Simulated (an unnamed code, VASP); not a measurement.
Two plane-wave programs on Ag2O

```
Ag O
1.0
     3.19389    0.00000    0.00000
    -1.59694    2.76599    0.00000
     0.00000    0.00000    4.95507
Ag O
2 1
Direct
  0.33333 0.66667 0.71262
  0.66667 0.33333 0.28738
  0.00000 0.00000 0.00000
```

Change from the starting cell: volume scaled by 0.98.

Alike in both runs: task single point; functional PBE; k mesh 10 × 10 × 6; occupations fermi-dirac, width 0.05 eV; no spin polarisation.

```csv
,VASP,unnamed code
version,VASP 6.6.1,unnamed code
potentials or method,"VASP PAW PBE potentials, release 64 (Ag, O)",unnamed-code PAW
plane-wave cutoff (eV),520,420
valence electrons in the cell,28,44
```

|  | VASP | unnamed code | unnamed code less VASP |
| --- | --- | --- | --- |
| gap on the k mesh at the Fermi level (eV) | none | none | - |
| pressure (GPa) | 0.8 | 1.0 | +0.18 |
| largest component of the traceless stress (GPa) | 0.26 | 0.32 | +0.062 |
| rms of the force components (eV/Å) | 0.044 | 0.050 | +0.0058 |

Atom by atom the forces differ by 0.006 eV/Å (rms over components). A gap of «none» marks a metal or a gap that the smearing closes. The two sets of potentials don't hold the same shells in valence.

Caveats: the pressure holds a Pulay correction of +0.3 GPa for the finite cutoff (unnamed code).

Cost of the runs:

|  | VASP | unnamed code |
| --- | --- | --- |
| wall time | not given | 2 s |
| run on | 1 core | 2 threads |
| processor | AMD EPYC 9R45 (Zen 5) | Arm Neoverse V1 |
| launch command | `mpirun -np 1 vasp_std > vasp.out` | `dft run input.yaml --threads 2 --pin off --max-ram 5120MiB --backend cpu --events-out ev --progress --plain --runs-dir out` |

Each time is that of a single run on a shared host, so it is rough. A time includes anything else that the run computed. The unnamed code was a development build.
